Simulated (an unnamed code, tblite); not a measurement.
## A script for SnS (GFN1-xTB)

These are simulated results from tblite 0.8.0, not measurements. The cell began as a measured structure and was relaxed with r2SCAN+rVV10 in plane waves (unnamed code). All runs are without spin polarisation.

It is cubic, Fm-3m (No. 225); conventional cell a = 5.777 Å, 24.10 Å³ an atom. Sn is surrounded by 6 S at 2.89 Å; S is surrounded by 6 Sn at 2.89 Å.

tblite solves periodic systems at the zone centre alone, so the script builds a cluster of 2×2×2 conventional cells (64 atoms), which folds in a coarse mesh of k points.

run.py reads:

```python
import json
from ase import Atoms
from ase.build import make_supercell
from ase.units import Bohr, GPa, Hartree
from tblite.interface import Calculator

atoms = Atoms(['Sn', 'S'],
              cell=[[0.0, 2.88842833, 2.88842833], [2.88842833, 0.0, 2.88842833], [2.88842833, 2.88842833, 0.0]],
              scaled_positions=[[0.5, 0.5, 0.5], [0.0, 0.0, 0.0]],
              pbc=True)
cluster = make_supercell(atoms, [[-2, 2, 2], [2, -2, 2], [2, 2, -2]])
calc = Calculator('GFN1-xTB', cluster.numbers, cluster.positions / Bohr, lattice=cluster.cell[:] / Bohr, periodic=cluster.pbc)
calc.set('temperature', 0.02 / Hartree)
calc.set('max-iter', 150)
res = calc.singlepoint()
levels = res.get('orbital-energies') * Hartree
nv = round(res.get('orbital-occupations').sum() / 2)
cells = len(cluster) // len(atoms)
out = {'energy_per_cell': res.get('energy') * Hartree / cells, 'homo': levels[nv - 1], 'lumo': levels[nv],
       'stress': (-res.get('virial') * Hartree / cluster.get_volume() / GPa).tolist(), 'charges': res.get('charges')[:len(atoms)].tolist(), 'electrons': 2 * nv / cells}
json.dump(out, open('results.json', 'w'))
for key, value in out.items():
    print(key, value)
```

Command: `python run.py`.

The log:

```
------------------------------------------------------------
  cycle        total energy    energy error   density error
------------------------------------------------------------
      1     -200.6838562589  -2.0018888E+02   6.1909024E-01
      2     -202.3106403825  -1.6267841E+00   1.9443090E-01
      3     -202.6141194126  -3.0347903E-01   1.3540316E-01
      4     -202.6313463363  -1.7226924E-02   7.9778474E-03
      5     -202.6313695347  -2.3198446E-05   8.4702437E-04
      6     -202.6313701463  -6.1157590E-07   1.0578294E-04
      7     -202.6313701375   8.8111562E-09   4.7439890E-05
      8     -202.6313703087  -1.7124151E-07   1.0907076E-06
------------------------------------------------------------

energy_per_cell -172.30876369116342
homo -9.90225163668642
lumo -9.332215341720756
stress [[-14.11242790489393, 3.683008201602101e-15, -4.965507423600088e-16], [3.74180561792593e-15, -14.112427904893888, -1.9696592266757195e-15], [-4.842136570885826e-16, -1.9541548918371083e-15, -14.112427904893938]]
charges [0.3164825023231041, -0.3164850255870217]
electrons 10.0
```

The cycle table is in hartree for the whole cluster, and the lines after it are in eV (the energy for one cell). The printed stress is in GPa and positive in compression, and the pressure is its mean diagonal.

GFN1-xTB gives a gap of 0.57 eV. On the same cell, plane-wave PBE (unnamed code, 8×8×8 k points and the special points) gives no gap at the points read and r2SCAN a gap of 0.08 eV; on shared hosts these took about 2.1 and 5.2 core-seconds on the 2-atom cell. Spin-orbit coupling, left out in all these runs, can cut or reorder the gap by tenths of an eV, up to about 1 eV with Pb or Bi. It shows a gap where PBE has none, though the cluster may miss the k points where PBE's bands overlap. xTB was fitted to molecules, so gaps, charges and pressures of solids can be far off, and the gap also depends on the size of the cluster.

The same script was run on cells scaled at fixed shape and fractional coordinates:

```json
{"volume (Å³/atom)": "21.21", "energy (meV/atom)": "-144.4", "pressure (GPa, positive in compression)": "-0.49", "gap (eV)": "0.27"}
{"volume (Å³/atom)": "22.65", "energy (meV/atom)": "-102.8", "pressure (GPa, positive in compression)": "-8.33", "gap (eV)": "0.45"}
{"volume (Å³/atom)": "24.10", "energy (meV/atom)": "0.0", "pressure (GPa, positive in compression)": "-14.11", "gap (eV)": "0.57"}
{"volume (Å³/atom)": "25.54", "energy (meV/atom)": "146.9", "pressure (GPa, positive in compression)": "-18.18", "gap (eV)": "0.64"}
{"volume (Å³/atom)": "26.99", "energy (meV/atom)": "322.9", "pressure (GPa, positive in compression)": "-20.32", "gap (eV)": "0.68"}
```

The minimum lies beyond the smallest of these volumes.

xTB was fitted mostly to molecules, and a small cluster samples few k points, so gaps, pressures and kinks along a curve can be far from a solid's.

No spin-orbit coupling is included; it can move band edges with weight on the heavy atoms by tenths of an eV.
